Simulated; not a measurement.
YSi2Ir2:

```
Ir Y Si
1.0
    -2.02500    2.02500    4.95250
     2.02500   -2.02500    4.95250
     2.02500    2.02500   -4.95250
Ir Y Si
2 1 2
Direct
  0.25000 0.75000 0.50000
  0.75000 0.25000 0.50000
  0.00000 0.00000 0.00000
  0.62500 0.62500 0.00000
  0.37500 0.37500 0.00000
```

Base run:

* Program: an electronic-structure code
* Functional: PBEsol
* Potentials or basis: built-in PAW
* Cutoff: 420 eV
* Density cutoff: 1680 eV
* k mesh: 9 × 9 × 9
* Occupations: fermi-dirac, width 0.05 eV
* Spin: no spin polarisation

Its results: band gap on the k mesh none (metal or under the smearing width); pressure 0.3 GPa; largest force 0.829 eV/Å.

Task: The run is repeated on the same cell with these changes: functional from PBEsol to LDA. What comes out?

Result: Band gap on the k mesh none (metal or under the smearing width); pressure -3.5 GPa; largest force 0.652 eV/Å.

LDA binds more tightly than PBEsol, so the same cell stands under less pressure.

Caveats: the PAW data sets come from PBE, with cores solved anew for the run's functional, which leaves a small shift of forces and pressure; the density of states is complete only up to the lowest level of the last band computed.

Not every run made on this cell is shown here.

Cost: of two timed runs behind this (inputs of 5 atoms), the shorter took 39 s of wall time and the longer 40 s, on 2 threads of Arm Neoverse N1. Launch command: `dft run input.yaml --threads 2 --pin off --max-ram 5632MiB --backend cpu --events-out ev --progress --plain --runs-dir out`. The hosts were shared with other jobs. The program was a development build.
